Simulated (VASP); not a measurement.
HfGa:

```xyz
2
Lattice="3.3034 0.0000 0.0000 0.0000 3.3034 0.0000 0.0000 0.0000 3.3034" Properties=species:S:1:pos:R:3 pbc="T T T"
Hf    1.6517    1.6517    1.6517
Ga    0.0000    0.0000    0.0000
```

The cell comes from a database or a generator and needn't be the stable form of this composition.

The cell isn't the ideal one: Zn -> Ga on all its sites, in the parent's cell.

| Quantity | Value |
| --- | --- |
| Program | VASP 6.6.1 |
| Task | relaxation of cell and atoms |
| Functional | PBE |
| Potentials or basis | VASP PAW PBE potentials, release 64 (Hf_pv, Ga_d) |
| Cutoff | 600 eV |
| k mesh | 12 × 12 × 12 |
| Occupations | gaussian, width 0.1 eV |
| Spin | no spin polarisation |

At the start: pressure 4.2 GPa; volume 18.02 Å³/atom.

Problem. How do energy, volume and symmetry change on relaxing?

Solution. Over 3 steps the energy falls by 8.4 meV/atom and the volume is 18.68 Å³/atom (+3.6 %); space group Pm-3m (No. 221, to 0.05 Å).

Step by step:
```
step  energy change (eV)  largest force (eV/Å)  pressure (GPa)  volume (Å³)
   1              0.0000                0.0000            4.24        36.05
   2             -0.0037                0.0000           -3.20        38.60
   3             -0.0167                0.0000            0.00        37.36
```

Final structure:
```
Hf Ga
1.0
     3.34300    0.00000    0.00000
     0.00000    3.34300    0.00000
     0.00000    0.00000    3.34300
Hf Ga
1 1
Direct
  0.50000 0.50000 0.50000
  0.00000 0.00000 0.00000
```

Timing: the PBE cell relaxation behind this (2 atoms in its input) needed 78 s (wall time) on one MPI rank of Intel Xeon 6975P-C (Granite Rapids). Launch command: `mpirun -np 1 vasp_std > vasp.out`. The host was shared with other jobs.
